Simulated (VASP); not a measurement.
Crystal: SrMg3.

```
Sr Mg
1.0
     3.48191    0.00000    0.00000
     0.00000    5.44484    0.00000
     0.00000    0.00000    6.30342
Sr Mg
1 3
Direct
  0.50000 0.00000 0.16174
  0.50000 0.50000 0.80855
  0.00000 0.50000 0.37338
  0.00000 0.00000 0.65633
```

The cell comes from a database or a generator and needn't be the stable form of this composition.

| Quantity | Value |
| --- | --- |
| Program | VASP 6.6.1 |
| Task | relaxation of cell and atoms |
| Functional | PBE |
| Potentials or basis | VASP PAW PBE potentials, release 64 (Sr_sv_GW, Mg_GW) |
| Cutoff | 600 eV |
| k mesh | 6 × 4 × 3 |
| Occupations | fermi-dirac, width 0.05 eV |
| Spin | no spin polarisation |

At the start: pressure 0.2 GPa; volume 29.88 Å³/atom.

Task: Where does the relaxation end?

Result: Over 17 steps the energy falls by 8.9 meV/atom and the volume is 30.52 Å³/atom (+2.1 %); space group Pmm2 (No. 25, to 0.05 Å).

Step by step:
```tsv
step	energy change (eV)	largest force (eV/Å)	pressure (GPa)	volume (Å³)
1	0.0000	0.0872	0.18	119.50
2	-0.0105	0.0743	0.10	120.07
3	-0.0264	0.1247	-0.09	121.68
4	-0.0264	0.1295	-0.10	121.77
5	-0.0285	0.1158	0.01	121.36
6	-0.0307	0.0785	0.30	120.31
7	-0.0320	0.0666	0.22	120.61
8	-0.0340	0.0524	0.14	121.30
9	-0.0343	0.0677	-0.04	122.68
10	-0.0348	0.0579	0.04	122.10
11	-0.0351	0.0449	0.01	122.22
12	-0.0355	0.0139	-0.09	122.53
13	-0.0356	0.0110	-0.01	122.12
14	-0.0356	0.0109	-0.01	122.10
15	-0.0356	0.0107	0.00	122.04
16	-0.0356	0.0107	0.00	122.07
17	-0.0357	0.0091	0.00	122.06
```

Final structure:
```cif
data_structure
_symmetry_space_group_name_H-M 'P 1'
_symmetry_Int_Tables_number 1
_cell_length_a 3.6762
_cell_length_b 5.2913
_cell_length_c 6.2752
_cell_angle_alpha 90.000
_cell_angle_beta 90.000
_cell_angle_gamma 90.000
_cell_volume 122.06
loop_
_atom_site_label
_atom_site_type_symbol
_atom_site_fract_x
_atom_site_fract_y
_atom_site_fract_z
_atom_site_occupancy
Sr1 Sr 0.50000 0.00000 0.16458 1
Mg1 Mg 0.50000 0.50000 0.79447 1
Mg2 Mg 0.00000 0.50000 0.37994 1
Mg3 Mg 0.00000 0.00000 0.66101 1
```

The PBE cell relaxation behind this (4 atoms in its input) took 14 min of wall time on one MPI rank of Intel Xeon Platinum 8259CL (Skylake/Cascade Lake). Command: `mpirun -np 1 vasp_std > vasp.out`. The host was shared, so the time is rough.
